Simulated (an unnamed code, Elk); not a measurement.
**How settings move the results for LiCl**

```xyz
2
Lattice="0.0000 2.5648 2.5648 2.5648 0.0000 2.5648 2.5648 2.5648 0.0000" Properties=species:S:1:pos:R:3 pbc="T T T"
Li    0.0000    0.0000    0.0000
Cl    2.5648    2.5648    2.5648
```

Atom numbers follow the list: Li1, Cl2.

The cell is COD entry 1011314, as deposited and not checked against the literature; nothing was relaxed. It is an old determination, and later ones may differ.

Sphere radii of the base run: Li 1.80, Cl 2.20 bohr.

Level of theory: Elk 11.2.3 with local patches, DFT, PBE, all-electron APW+lo, Dirac cores, scalar-relativistic bands.

The runs use a Γ-centred 9×9×9 k mesh, Fermi–Dirac smearing of 0.0272 eV, R·Kmax = 8 on the mean sphere radius, lmax = 10, no spin polarisation; Elk's stock basis has no local orbital for empty d or f shells, so empty levels can lie too high; the unnamed code's LAPW agrees with Elk's plain run of this crystal within 0.15 eV in the gap (where the two part, Elk's levels and gaps are left out). One setting is then changed at a time.

```tsv
basis extension	free energy less the base's (meV/atom)	gap on the mesh (eV)	charge in the sphere of Li1 (e)	loops	basis size at Γ
as above (base)	0.0	6.346	2.100	16	273
nxlo = 1	-3.5	6.347	2.099	16	283
conduction local orbitals added	-6.3	6.329	2.100	16	397
nxlo = 2 with conduction local orbitals	-8.1	6.329	2.099	16	421
linearisation energies follow the Fermi level	-7.0	6.329	2.099	16	273
```

Wall-clock times with 2 atoms in the input: unnamed code, 3.5 s, on one thread (processor not recorded). The unnamed code was a development build.
